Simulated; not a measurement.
# Ge: the effect of functional

The system is Ge.

```
Ge
1.0
     1.46794   -2.55962    0.00000
     1.46794    2.55962    0.00000
     0.00000    0.00000    4.66370
Ge
2
Direct
  0.33345 0.66655 0.25000
  0.66655 0.33345 0.75000
```

This isn't the form of Ge at room conditions, which is diamond.

The cell isn't the ideal one: volume scaled by 0.96.

Alike in all runs:

| Quantity | Value |
| --- | --- |
| Program | unnamed code |
| Task | single point |
| Potentials or basis | all-electron LAPW, scalar-relativistic |
| Cutoff | 207 eV (chosen from the basis error) |
| Basis error allowed | 0.001 eV/atom |
| k mesh | 10 × 10 × 6 |
| Occupations | fermi-dirac, width 0.05 eV |
| Spin | no spin polarisation |

Problem. One run gave: pressure 4.0 GPa. Which functional did it use?
A. LDA
B. PBEsol
C. r2SCAN

Solution. B.

```csv
functional,pressure (GPa)
LDA,2.2
PBEsol,4.0
r2SCAN,5.6
```

Wall times with 2 atoms in the input: PBEsol single point, 17 s; r2SCAN single point, 19 s; LDA single point, 24 s. They ran on one thread of AMD EPYC 7R43 (Zen 3). This isn't a like-for-like benchmark. The hosts were shared, and the program was a development build.
